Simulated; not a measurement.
The calculation used DFT PBE+D3(BJ), scalar-relativistic, plane waves, PAW. Settings: cutoff 420 eV, Γ-centred meshes spaced at most about 0.3 Å⁻¹, and about 0.25 Å⁻¹ or finer for metals (2π included), Gaussian smearing. No spin polarisation.

Each guess is relaxed in cell and atoms at zero pressure, on a coarse mesh first where it starts far from rest and then on a converged one. The steps can't lower the symmetry of the start, but it can rise. Energies are static (0 K, no zero-point motion).

Two unrelaxed guesses for SnO2:

A.

```
CELL_PARAMETERS angstrom
2.96308 0.00000 0.00000
0.00000 3.06899 0.00000
0.00000 0.00000 5.25654
ATOMIC_POSITIONS crystal
Sn 0.50000 0.50000 0.00000
O 0.00000 0.50000 0.74826
O 0.00000 0.50000 0.25174
```

B.

```
CELL_PARAMETERS angstrom
2.28793 -3.78000 0.00000
2.28793 3.78000 0.00000
0.00000 0.00000 4.57586
ATOMIC_POSITIONS crystal
Sn 0.00000 0.00000 0.00000
O 0.00000 0.00000 0.50000
O 0.50000 0.50000 0.00000
```

**Question.** Do they relax into the same structure? If not, which is lower?

**Answer.** No. B ends lower, by 0.40 eV/atom. A: Pmmm at 15.9 Å³/atom → Pmmm at 29.9 Å³/atom; B: Cmmm at 26.4 Å³/atom → P4/mmm at 12.7 Å³/atom. Counting O atoms around Sn (those within 1.25 times the shortest such distance or 1.15 times the sum of covalent radii; a plus sign parts nearer from farther groups), the end of A has Sn 4 and the end of B has Sn 2+4. End of A. Conventional cell: a = 3.023 Å, b = 4.965 Å, c = 5.977 Å. Sn is surrounded by 4 O at 2.02 Å; O is surrounded by 2 Sn at 2.02 Å. End of B. Conventional cell: a = 3.150 Å, c = 3.839 Å. Around Sn lie 2 O at 1.92 Å and 4 O at 2.23 Å; O on its first site has 2 Sn at 1.92 Å; O on its second site is surrounded by 4 Sn at 2.23 Å.

Cells without such a test can be saddle points. Shaken at random and relaxed again, the end of B falls into a cell with space group Pmc2_1 (No. 26), 152 meV/atom lower, so it is a saddle point or a shallow minimum. Neither end is the lowest form computed: that has the rutile type, space group P4_2/mnm (No. 136), is reached from a Materials Project cell and lies 0.56 eV/atom below the better end. Some candidate types were left out of the draw beforehand, so a known form may be missing.
